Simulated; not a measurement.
Carriers in CdCl2 (R-3m)

```
CELL_PARAMETERS angstrom
1.91005 1.10277 6.22866
-1.91005 1.10277 6.22866
0.00000 -2.20554 6.22866
ATOMIC_POSITIONS crystal
Cd 0.00000 0.00000 0.00000
Cl 0.25700 0.25700 0.25700
Cl 0.74300 0.74300 0.74300
```

The conventional cell has a = 3.820 Å, b = 3.820 Å, c = 18.686 Å, α = 90.00°, β = 90.00°, γ = 120.00°. Cd (atom 1) is surrounded by 6 Cl at 2.63 Å. Around Cl (atom 2) lie 3 Cd at 2.63 Å.

Computed, not measured; unless marked otherwise by PBEsol, all-electron LAPW, with spin-orbit coupling. k mesh 8×8×8, fixed occupations, basis error target 1 meV/atom. The cell was relaxed by PAW under this functional, which moved its volume by +5 % from the database entry's.

Extrema are searched on a 8×8×8 mesh and refined by Newton steps; masses come from band slopes 0.005 Å⁻¹ away, 1/m* = (1/ħ²) d²E/dk², negative for holes (the finite step makes the lightest masses up to about 3 % heavy). k is in units of the reciprocal vectors.

(1) Where are the band edges, and is the gap direct?

(2) What are the electron masses at the edge?

(3) What are the hole masses at the edge?

(4) What gap does PAW give in the same cell?

(5) What does spin-orbit coupling change?

Results:

(1) The valence maximum lies at T (-0.500, -0.500, -0.500) and the conduction minimum at Gamma (0.000, 0.000, 0.000), so the Kohn-Sham gap of 3.597 eV is indirect; the least direct gap on the mesh is 3.645 eV. A further valence extremum at F (0.000, -0.500, -0.500) lies 0.018 eV from the edge (3 equivalent points).

(2) The principal masses are 0.365, 0.365, 0.471 mₑ. One valley has a density-of-states mass (m₁m₂m₃)^(1/3) = 0.397; the direction-averaged conductivity mass 3/Σ(1/mᵢ) is 0.394 mₑ.

(3) The principal masses are 1.01, 1.01, 8.94 mₑ. One valley has a density-of-states mass (m₁m₂m₃)^(1/3) = 2.1; the direction-averaged conductivity mass 3/Σ(1/mᵢ) is 1.44 mₑ. Another band lies 44 meV away, so these masses hold only close to the edge.

(4) 3.594 eV, -3 meV from the LAPW value.

(5) The gap goes from 3.620 to 3.597 eV. The valence levels at the maximum lie at 0.000, -0.044, -0.636 eV (pairs).

Caveats: semilocal gaps are low, and what follows the gap (onsets, screening, light masses) shifts with it; no dispersion correction, so the spacing and stiffness between layers or molecules are poor; the frozen-core PAW files of the compared runs were fitted under PBE, their cores solved anew for this functional.

Timing: 4 timed runs behind this (inputs of 3 atoms) took 6.5 to 92 s of wall time each, on 2 threads of Intel Xeon 6975P-C (Granite Rapids). For example: PBEsol band structure with spin-orbit coupling, 92 s. Launch command: `dft run input.yaml --threads 2 --pin off --max-ram 6144MiB --backend cpu --events-out ev --progress --plain --runs-dir out`. The hosts were shared with other jobs. The program was a development build.
